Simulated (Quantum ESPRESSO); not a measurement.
**Li2TiO3 under changes of volume**

One of the cells (8.566 Å³/atom); the others are scaled copies at fixed shape and fractional positions:

```
CELL_PARAMETERS angstrom
2.57104 -4.28082 0.00000
2.57104 4.28082 0.00000
-1.88026 0.00000 4.66976
ATOMIC_POSITIONS crystal
Ti 0.58960 0.41040 0.75000
Ti 0.41040 0.58960 0.25000
O 0.00000 0.50000 0.00000
O 0.64938 0.79833 0.01119
O 0.50000 0.00000 0.50000
O 0.35062 0.20167 0.98881
O 0.20167 0.35062 0.48881
O 0.79833 0.64938 0.51119
Li 0.24373 0.75627 0.75000
Li 0.91941 0.08059 0.75000
Li 0.75627 0.24373 0.25000
Li 0.08059 0.91941 0.25000
```

The cell comes from a database or a generator and needn't be the stable form of this composition.

| Property | Result |
| --- | --- |
| Program | Quantum ESPRESSO 7.5 |
| Functional | LDA |
| Potentials or basis | GBRV 1.5 LDA |
| Cutoff | 612 eV |
| Density cutoff | 4898 eV |
| k mesh | 6 × 6 × 5 |
| Occupations | fermi-dirac, width 0.05 eV |
| Spin | no spin polarisation |

```tsv
volume (Å³/atom)	energy over the lowest point (meV/atom)	pressure (GPa)	gap on the mesh (eV)	largest force (eV/Å)
8.052	?	?	?	?
8.223	0.00	0.8	2.50	0.206
8.395	1.23	-3.3	2.46	0.064
8.566	6.62	-7.0	2.41	0.304
8.737	15.72	-10.3	2.37	0.529
8.909	28.15	-13.2	2.33	0.738
9.080	43.57	-15.9	2.29	0.930
```

Q: What does the run at 8.052 Å³/atom give?

A: Energy over the lowest point 3.37 meV/atom; pressure 5.3 GPa; gap on the mesh 2.54 eV; largest force 0.494 eV/Å.

Worked out: A Birch-Murnaghan fit of order 3 (a polynomial in V^(-2/3)) to the other rows has its minimum at 8.26 Å³/atom with B0 = V·E''(V) = 203 GPa and B' = 4.3 at fixed shape and positions, which overstates the stiffness. It gives 3.38 meV/atom at 8.052 Å³/atom, against the run's 3.37, and -dE/dV = 5.5 GPa, against 5.3. A straight line through the other rows of the gap, of slope -2.13 eV per unit of ln V, extrapolates to 2.55 eV, against the run's 2.54.

Energies are extrapolated to zero smearing.

Caveats: an odd mesh through Γ misses points on the zone boundary, where band edges often lie.

Run times: 7 timed runs behind this (LDA single point; inputs of 12 atoms) took 1.9 to 2.7 min of wall time each (median 2.6 min), on 2 MPI ranks of Arm Neoverse V1. Launch command: `OMP_NUM_THREADS=1 mpirun -n 2 pw.x -nk 2 -in pw.in > pw.out`. The hosts were shared with other jobs, which can slow a run.
